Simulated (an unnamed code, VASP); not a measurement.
One calculation of MgTe, two programs

```
Te Mg
1.0
     4.52000    0.00000    0.00000
    -2.26000    3.91443    0.00000
     0.00000    0.00000    7.33000
Te Mg
2 2
Cartesian
  2.2600 1.3048 6.4870
  0.0000 2.6096 2.8220
  2.2600 1.3048 3.6650
  0.0000 2.6096 0.0000
```

Alike in both runs: task relaxation of cell and atoms; functional BLYP; dispersion D4; k mesh 7 × 7 × 4; occupations fermi-dirac, width 0.05 eV; no spin polarisation.

```csv
,VASP,unnamed code
version,VASP 6.6.1,unnamed code
potentials or method,"VASP PAW PBE potentials, release 64 (Te, Mg)",unnamed-code PAW
plane-wave cutoff (eV),600,420
valence electrons in the cell,16,52
```

```tsv
	VASP	unnamed code	unnamed code less VASP
gap on the k mesh at the Fermi level, each at its own relaxed structure (eV)	2.66	2.66	-0.003
relaxed volume (Å³/atom)	33.09	32.98	-0.104
relaxed cell length with the largest relative difference (Å)	7.417	7.408	-0.0096
energy change over the relaxation (meV/atom)	-6	-5	+0.6
```

The two sets of potentials don't hold the same shells in valence.

Caveats: spin-orbit coupling is left out, which moves the levels of the heavy elements; the PAW data sets were made with another functional, which shifts forces and pressure a little (VASP); odd divisions of the mesh miss points on the zone boundary, where band edges often lie, so the gap on the mesh can be too wide (unnamed code); the plane-wave basis is chosen anew once the cell has moved, so the energies of steps on either side of that aren't comparable (unnamed code); the PAW data sets come from PBE, with cores solved anew for the run's functional, which leaves a small shift of forces and pressure (unnamed code). As with any semilocal functional, this BLYP gap is likely too small. Zero-point motion and thermal expansion aren't in these numbers.

Run times:

|  | VASP | unnamed code |
| --- | --- | --- |
| wall time | not given | 28 s |
| run on | 1 core | 1 thread |
| processor | AMD EPYC 9R45 (Zen 5) | Intel Xeon at 2.3 GHz |
| launch command | `mpirun -np 1 vasp_std > vasp.out` | `dft run input.yaml --threads 1 --pin off --max-ram 3584MiB --backend cpu --events-out ev --progress --plain --runs-dir out` |

Each time is that of a single run on a host shared with other jobs, which can slow it. The unnamed code's time covers its whole relaxation, of 5 steps. The unnamed code was a development build. These times show the scale of the cost.
